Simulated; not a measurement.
NiHg, DFT, PBE, all-electron LAPW, scalar-relativistic, run on 1 thread of Intel(R) Xeon(R) Platinum 8559C (Emerald Rapids) on a shared host.

The geometry is COD entry 7221171, unchecked; take it as a test cell. The listed cell was then made from it by scaling, straining or moving an atom.

Command: `dft run input.yaml --threads 1 --pin off --max-ram 3072MiB --backend cpu --events-out ev --progress --plain --runs-dir out`

```yaml
crystal:
  lattice:
    - [2.9548464233, 0.0, 0.0]
    - [0.0, 2.9548464233, 0.0]
    - [0.0, 0.0, 3.1082806596]
  atoms:
    - { symbol: Ni, position: [0.5, 0.5, 0.5], spin: 1.5 }
    - { symbol: Hg, position: [0.0, 0.0, 0.0] }
magnetization:
  spin_polarized: true
kpoints:
  mp_grid: { grid: [11, 11, 11] }
scf:
  occupations: { method: fermi_dirac, width: 0.05 }
hamiltonian:
  xc: pbe
  pseudopotentials: { kind: all_electron, lapw: { basis_error: 0.00025 } }
output:
  forces: true
  stress: true
  eigenvalues: true
```

Task: How large is the problem that the program sets up?

Result: 126 irreducible k-points, 397 plane waves at Γ, 39 bands.

Task: About how long does it take?

Result: 98 s of wall time for 13 SCF iterations. Times on shared machines scatter by tens of per cent.

Task: And the same cell and mesh by PAW (frozen-core files), asked for forces, stress, eigenvalues, efg, write_density, write_potential, elf, on the same hardware?

Result: 12 s.
